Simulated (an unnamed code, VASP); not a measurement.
# Ga2O3 (R-3c): VASP beside the unnamed code, part 2 of 3

One calculation is typed for both programs; each brings its own data sets. How far apart do they land? Of the first pair: The cell is taken from a series of runs on this material, whose earlier steps may have relaxed, scaled, displaced or heated it; both programs get it as it stands.

VASP 6.6.1 and the unnamed code.

So far. Step 2 (VASP: single point, PBEsol, pair 1): The run ends at a pressure of 0.74 GPa, with forces up to 0.034 eV/Å.

## (3) the unnamed code: single point, PBEsol, pair 1

Level of this step: the unnamed code beside VASP: Kohn-Sham DFT, plane waves, PBEsol (unnamed code).

The unnamed code runs on its default PAW (the set named soft_2) files.

The same cell, functional, mesh and smearing now go to the unnamed code.

input.yaml reads:

```yaml
crystal:
  lattice:
    - [2.500246950733, 1.443518268731, 4.48255119]
    - [-2.500246954087, 1.443518271513, 4.482551190975]
    - [7.329344122906e-10, -2.887036485704, 4.482551209025]
  atoms:
    - { symbol: Ga, position: [0.8556378033525, 0.8556378033525, 0.8556378033525] }
    - { symbol: Ga, position: [0.6443621966475, 0.6443621966475, 0.6443621966475] }
    - { symbol: Ga, position: [0.1443621966475, 0.1443621966475, 0.1443621966475] }
    - { symbol: Ga, position: [0.3556378033525, 0.3556378033525, 0.3556378033525] }
    - { symbol: O, position: [0.75, 0.4469089355266, 0.05309106447337] }
    - { symbol: O, position: [0.4469089355266, 0.05309106447337, 0.75] }
    - { symbol: O, position: [0.05309106447337, 0.75, 0.4469089355266] }
    - { symbol: O, position: [0.25, 0.5530910644734, 0.9469089355266] }
    - { symbol: O, position: [0.9469089355266, 0.25, 0.5530910644734] }
    - { symbol: O, position: [0.5530910644734, 0.9469089355266, 0.25] }
basis:
  ecutwfc: 420.0
  ecutrho_ratio: 4
  xc_grid: 2
  fft_grid_basis: typed
  precision: f64
kpoints:
  mp_grid: { grid: [4, 4, 4], shift: [0.5, 0.5, 0.5] }
  band_path: { path: [VBM, CBM], npoints: 1 }
hamiltonian:
  xc: pbesol
  pseudopotentials: { kind: paw }
scf:
  max_iter: 60
  self_checks: high
  occupations: { method: fermi_dirac, width: 0.01 }
output:
  forces: true
checkpoint:
  write: "../host.point.run"
  compress: false
  write_wavefunctions: true
  write_every: 100000
```

Started as:

```bash
$ dft run input.yaml --threads 8 --pin off --max-ram 22609MiB --backend cpu --events-out ev --progress --plain --runs-dir out
```

Numbers of over 12 decimals in the logs are rounded to 6 here.

The log of the run:

```text
Engine: dft, aarch64-unknown-linux-gnu
Pseudopotentials: kind: paw
Pseudopotential: Ga, paw, valence charge 13, recommended cutoff 420 eV (normal), Ga.paw
Pseudopotential: O, paw, valence charge 6, recommended cutoff 420 eV (normal), O.paw
Functional definition: PBEsol
  exchange = pbesol_x
  correlation = pbesol_c
Crystal: 10 atoms, lattice volume = 97.069 Å³
Basis set: ecut = 420 eV, 1899 PW (Γ), exchange–correlation on 72×72×72 points (8 copies of the dense FFT grid, shifted against one another)
Bands: 54, of which v1, the nominal top of the filled ones, is band 44 counted from 1 (43 counted from 0)
Symmetry: 12 space group operations
Space group: R-3c (ITA 167), of the structure as read, at distance tolerance 4.6e-5 Å
k-points: 10 of 64
Non-local potential: Ga, projectors of the file, l = 0: 2, l = 1: 2, l = 2: 3, l = 3: 1
Non-local potential: O, projectors of the file, l = 0: 2, l = 1: 2, l = 2: 1
PAW form: soft (Blöchl's): semilocal exchange-correlation on the pseudo side does not see the compensation charge
PAW frozen core: Ga, regenerated for the run's functional, and the local potential with it (the file was generated under x = pbe(κ = 0.804, μ = 0.219515), c = pbe(β = 0.066725))
PAW frozen core: O, regenerated for the run's functional, and the local potential with it (the file was generated under x = pbe(κ = 0.804, μ = 0.219515), c = pbe(β = 0.066725))
PAW one-centre angular grid: Ga, 590 points (default); XC on 64 Gauss nodes
PAW one-centre angular grid: O, 110 points (default); XC on 64 Gauss nodes
Initial density: superposition of atomic densities (neutral atoms: chi_scale 0, normalization atom), corrected by the library's trained network
Initial wavefunctions: pseudopotential atomic-orbital guess
Functional: x = pbesol(κ = 0.804, μ = 0.123457), c = pbesol(β = 0.046)
SCF iter   1: F=—  HF=-18341.820417 eV  |F-HF|=—  |Δ(HF+E_count)|=         —  Δρ=1.73e-2  dr2=2.19e-1  ethr=1.77e-3  ⟨swp⟩=6.1  Hψ=1952  notcnv=0  defer=1
preconditioner: auto → Resta (q_TF=auto, 2.684 Å⁻¹)  ε∞=4.9  [insulator: Δε(μ)=3.133 eV  Ē_g=17.981 eV  σ=0.010 eV  W_gap=1.00  n_scr=26 (ndim 8)  ℏωp=35.4 eV  f_vac=0.015  D(μ)=0.00/eV (n_scr^D=0)  ε∞_Penn≈4.9]
SCF iter   2: F=—  HF=-18341.755588 eV  |F-HF|=—  |Δ(HF+E_count)|=   6.48e-2  Δρ=2.29e-3  dr2=2.70e-3  ethr=2.49e-4  ⟨swp⟩=2.0  Hψ=813  notcnv=0  defer=45
SCF iter   3: F=—  HF=-18341.755549 eV  |F-HF|=—  |Δ(HF+E_count)|=   3.92e-5  Δρ=1.14e-3  dr2=6.91e-4  ethr=3.07e-6  ⟨swp⟩=2.0  Hψ=931  notcnv=0  defer=45
SCF iter   4: F=—  HF=-18341.755679 eV  |F-HF|=—  |Δ(HF+E_count)|=   1.30e-4  Δρ=4.50e-4  dr2=1.20e-4  ethr=7.85e-7  ⟨swp⟩=2.1  Hψ=738  notcnv=0  defer=45
SCF iter   5: F=—  HF=-18341.755632 eV  |F-HF|=—  |Δ(HF+E_count)|=   4.75e-5  Δρ=9.49e-5  dr2=7.98e-6  ethr=1.36e-7  ⟨swp⟩=2.4  Hψ=898  notcnv=0  defer=45
SCF iter   6: F=—  HF=-18341.755646 eV  |F-HF|=—  |Δ(HF+E_count)|=   1.41e-5  Δρ=1.84e-5  dr2=2.31e-7  ethr=9.06e-9  ⟨swp⟩=2.0  Hψ=935  notcnv=0  defer=45
SCF iter   7: F=-18341.755646 eV  HF=-18341.755646 eV  |F-HF|=9.03e-9  |Δ(HF+E_count)|=   4.68e-8  Δρ=3.49e-6  dr2=1.20e-8  ethr=1.14e-10  ⟨swp⟩=9.3  Hψ=2266  notcnv=0
SCF 1 converged in 7 iterations: F = -18341.755646 eV  dr2 = 1.20e-8
  greatest PAW one-centre occupation: 0.998 electrons in one spin orbital (limit 2), on the Ga atom at site 3 (counted from 0), in its partial waves of l = 2
NSCF: frozen V_eff on 32 k-points
NSCF: frozen V_eff on 32 k-points
[...]
SCF converged after 7 iterations
Free energy (F): -18341.755646 eV
Harris-Foulkes:  -18341.755646 eV  (|F-HF|=9.03e-9)
Internal energy: -18341.755646 eV  (E = F + TS)
E sigma→0 (E₀):  -18341.755646 eV
Fermi energy:    10.520119 eV
--- Per-component energies (eV) ---
  E_band       = -5.629427
  E_kinetic    = 1518.886305
  E_local      = -8529.507388  (includes V_loc(G=0)·N_el)
  E_nonlocal   = 2029.033257
  E_hartree    = 3846.208374
  E_xc         = -705.550610
  E_vxc        = -788.037630  (∫ρ·V_xc dr)
  E_paw        = -8753.107262  (= ΣΔE_a)
  E_vpaw       = -1928.439222  (= ΣTr[D̂ρ^β])
  E_aug_tail   = 0.014506  (compensation charges beyond the density's cutoff)
  E_ewald      = -7751.396467
  E_core_change = 3.663639  (= ΣΔE_core)
  E_smearing   = -0.000000  (= −TS)
  E_closure    = -0.000000  (closes the sum)
  Σ components = -18341.755646   (vs F -18341.755646, Δ=0.00e0)
--- Forces (eV/Å), atoms counted from 1 ---
  atom   1  Ga     0.00000000     0.00000000     0.00429801
  atom   2  Ga    -0.00000000    -0.00000000    -0.00429801
  atom   3  Ga    -0.00000000    -0.00000000    -0.00429801
  atom   4  Ga     0.00000000     0.00000000     0.00429801
  atom   5  O     -0.01168892     0.02024581    -0.00000000
  atom   6  O      0.02337784     0.00000000    -0.00000000
  atom   7  O     -0.01168892    -0.02024581     0.00000000
  atom   8  O      0.01168892    -0.02024581     0.00000000
  atom   9  O      0.01168892     0.02024581    -0.00000000
  atom  10  O     -0.02337784    -0.00000000     0.00000000
  max |Σ_I F_I| component: 1.04e-17 eV/Å
--- Band table (eV; the first three rows and the last of 10) ---
  k-point 0: bands = [... 40 lower, 8.6437, 8.6437, 8.7866, 8.7866, 12.1377, 15.5938, 15.6571, 17.7844, ... 6 higher]
  k-point 1: bands = [... 40 lower, 8.1836, 8.5763, 8.6673, 8.8904, 13.7748, 15.6609, 16.0086, 17.1360, ... 6 higher]
  k-point 2: bands = [... 40 lower, 8.1364, 8.2626, 8.7265, 8.8080, 15.0765, 15.4659, 15.6299, 15.9204, ... 6 higher]
  k-point 9: bands = [... 40 lower, 8.1413, 8.2679, 8.5640, 8.5759, 15.1876, 15.4839, 16.5638, 16.7529, ... 6 higher]
```

Run time: 6 s. Hardware: 8 threads of Arm Neoverse V2, shared host; peak memory 0.51 GiB.

## (4) Comparison

Known differences besides the potentials themselves: the cutoff is 420 eV in the unnamed code and 520 eV in VASP; the unnamed code makes its cores anew for this functional, VASP keeps those of its PBE data sets. Total energies have different zeros and are not compared.

Both answers:

```
              quantity  unnamed  VASP  difference
gap on the k mesh (eV)   3.247  3.252      -0.005
```

The largest component of a force difference here is 30 meV/Å. A gap on the mesh is an upper bound, since the band edges may lie between its points.

## (5) VASP: single point, PBEsol, pair 2

A single point takes one fixed geometry, so differences don't come from the geometry; what else differs is listed under the comparison.

INCAR reads:

```
SYSTEM = Ga2O3
PREC = Accurate
ENCUT = 520
EDIFF = 1E-06
NELM = 120
ISMEAR = -1
SIGMA = 0.01
LREAL = .FALSE.
ALGO = Normal
GGA = PS
NBANDS = 54
LORBIT = 11
LWAVE = .FALSE.
LCHARG = .FALSE.
ISIF = 2
LASPH = .TRUE.
GGA_COMPAT = .FALSE.
EFERMI = MIDGAP
KPAR = 8
```

POSCAR reads:

```
Ga2O3
1.0
    2.5002469528      1.4435182679      4.4825511933
   -2.5002469528      1.4435182679      4.4825511933
    0.0000000000     -2.8870364858      4.4825512094
Ga O
4 6
Direct
    0.8557128565      0.8557128565      0.8557128565
    0.6442871435      0.6442871435      0.6442871435
    0.1442871435      0.1442871435      0.1442871435
    0.3557128565      0.3557128565      0.3557128565
    0.7500000000      0.4471966175      0.0528033825
    0.4471966175      0.0528033825      0.7500000000
    0.0528033825      0.7500000000      0.4471966175
    0.2500000000      0.5528033825      0.9471966175
    0.9471966175      0.2500000000      0.5528033825
    0.5528033825      0.9471966175      0.2500000000
```

KPOINTS reads:

```
Automatic mesh
0
Gamma
7 7 7
0 0 0
```

The projector-augmented-wave data sets are Ga_d and O (PBE family, release 64).

Started as:

```bash
$ mpirun -np 8 vasp_std
```

The log of the run:

```text
[banner, memory and clock lines left out]
running    8 mpi-ranks, on    1 nodes
[...]
[... a notice as in an earlier step ...]

 [... a notice as in an earlier step ...]

 LDA part: xc-table for (Slater+PW92), standard interpolation
 POSCAR, INCAR and KPOINTS ok, starting setup
[...]
entering main loop
       N       E                     dE             d eps       ncg     rms          rms(c)
DAV:   1     0.119839450069E+04    0.11984E+04   -0.39910E+04  5602   0.305E+03
DAV:   2     0.189913104157E+03   -0.10085E+04   -0.95297E+03  4888   0.807E+02
DAV:   3    -0.515564649308E+02   -0.24147E+03   -0.23500E+03  5472   0.260E+02
DAV:   4    -0.705650180244E+02   -0.19009E+02   -0.18799E+02  6022   0.791E+01
[...]
DAV:  12    -0.638081471759E+02   -0.75666E-05   -0.17357E-04  5850   0.115E-01    0.152E-02
DAV:  13    -0.638081478544E+02   -0.67851E-06   -0.23985E-05  6498   0.280E-02    0.275E-03
DAV:  14    -0.638081476221E+02    0.23231E-06   -0.12352E-06  3728   0.815E-03
   1 F= -.63808148E+02 E0= -.63808148E+02  d E =0.000000E+00
```

Hardware: 8 MPI ranks of Intel Xeon Platinum 8259CL at 2.50GHz (Skylake/Cascade Lake), shared host.

OUTCAR, selected parts (step 5):

```text
  Total        0.4466035      0.4466035      0.4416397      0.0000000     -0.0000000     -0.0000000
  in kB        7.3714177      7.3714177      7.2894876      0.0000000     -0.0000000     -0.0000000
  external PRESSURE =       7.3441077 kB  Pullay stress =       0.0000000 kB

 POSITION                                       TOTAL-FORCE (eV/Angst)
 -----------------------------------------------------------------------------------
      0.00000      0.00000     11.50733        -0.000000      0.000000      0.028370
      0.00000      0.00000      8.66415        -0.000000     -0.000000     -0.028370
      0.00000      0.00000      1.94032        -0.000000     -0.000000     -0.028370
      0.00000      0.00000      4.78350        -0.000000      0.000000      0.028370
      0.75708      1.57573      5.60319         0.004913     -0.008509      0.000000
      0.98608     -1.44352      5.60319        -0.009825      0.000000     -0.000000
     -1.74316     -0.13221      5.60319         0.004913      0.008509     -0.000000
     -0.75708     -1.57573      7.84446        -0.004913      0.008509     -0.000000
      1.74316      0.13221      7.84446        -0.004913     -0.008509      0.000000
     -0.98608      1.44352      7.84446         0.009825      0.000000     -0.000000
 -----------------------------------------------------------------------------------
    total drift:                               -0.000000      0.000000      0.000000

  FREE ENERGIE OF THE ION-ELECTRON SYSTEM (eV)
  ---------------------------------------------------
  free  energy   TOTEN  =       -63.8081476221 eV

  energy  without entropy=      -63.8081476221  energy(sigma->0) =      -63.80814762

[... 3 further parts left out ...]
[key lines of the parts left out:]
E-fermi :   5.6947
```

The run ends at a pressure of 0.73 GPa, with forces up to 0.028 eV/Å.

## (6) the unnamed code: single point, PBEsol, pair 2

The same cell, functional, mesh and smearing now go to the unnamed code.

The cell is taken from a series of runs on this material, whose earlier steps may have relaxed, scaled, displaced or heated it; both programs get it as it stands.

input.yaml reads:

```yaml
crystal:
  lattice:
    - [2.5002469528, 1.4435182679, 4.4825511933]
    - [-2.5002469528, 1.4435182679, 4.4825511933]
    - [0.0, -2.8870364858, 4.4825512094]
  atoms:
    - { symbol: Ga, position: [0.8557128565, 0.8557128565, 0.8557128565] }
    - { symbol: Ga, position: [0.6442871435, 0.6442871435, 0.6442871435] }
    - { symbol: Ga, position: [0.1442871435, 0.1442871435, 0.1442871435] }
    - { symbol: Ga, position: [0.3557128565, 0.3557128565, 0.3557128565] }
    - { symbol: O, position: [0.75, 0.4471966175, 0.0528033825] }
    - { symbol: O, position: [0.4471966175, 0.0528033825, 0.75] }
    - { symbol: O, position: [0.0528033825, 0.75, 0.4471966175] }
    - { symbol: O, position: [0.25, 0.5528033825, 0.9471966175] }
    - { symbol: O, position: [0.9471966175, 0.25, 0.5528033825] }
    - { symbol: O, position: [0.5528033825, 0.9471966175, 0.25] }
basis:
  ecutwfc: 420
  xc_grid: 2
hamiltonian:
  xc: pbesol
kpoints:
  mp_grid: { grid: [7, 7, 7] }
scf:
  occupations: { method: fermi_dirac, width: 0.01 }
  max_iter: 80
```

Started as:

```bash
$ dft run input.yaml --threads 8 --pin off --max-ram 22609MiB --backend cpu --events-out ev --progress --plain --runs-dir out
```

The log of the run:

```text
[...]
Crystal: 10 atoms, lattice volume = 97.069 Å³
Basis set: ecut = 420 eV, 1899 PW (Γ), exchange–correlation on 72×72×72 points (8 copies of the dense FFT grid, shifted against one another)
Bands: 54, of which v1, the nominal top of the filled ones, is band 44 counted from 1 (43 counted from 0)
Symmetry: 12 space group operations
[...]
k-points: 44 of 343
[...]
SCF iter   7: F=-18341.756058 eV  HF=-18341.756058 eV  |F-HF|=8.89e-9  |Δ(HF+E_count)|=   3.79e-8  Δρ=3.55e-6  dr2=1.26e-8  ethr=1.14e-10  ⟨swp⟩=3.0  Hψ=5335  notcnv=0
SCF 1 converged in 7 iterations: F = -18341.756058 eV  dr2 = 1.26e-8
[...]
SCF converged after 7 iterations
Free energy (F): -18341.756058 eV
[...]
Internal energy: -18341.756058 eV  (E = F + TS)
E sigma→0 (E₀):  -18341.756058 eV
Fermi energy:    10.348717 eV
[...]
```

Wall time 2 s (8 threads of Arm Neoverse V2, shared host); peak memory 0.62 GiB.

## (7) Comparison

The two programs side by side:

```
              quantity  unnamed  VASP  difference
gap on the k mesh (eV)   2.703  2.709      -0.006
```

A gap on the mesh is an upper bound, since the band edges may lie between its points.

(Part 2 of 3 ends here.)

[Lines on the potential files, build, host, timing and source positions are cut from VASP's logs without a mark.]

[Logs are printed without paths, hosts, clocks, repeated set-up lines and the standing remarks that a program may print on its own settings, such as how far it seeks lower states.]

[Hosts, paths, dates, database ids (printed as entryN), source tags and the programs' standing remarks are cut or masked in the printed files.]

[VASP runs that did not converge can be left out without a line of their own.]
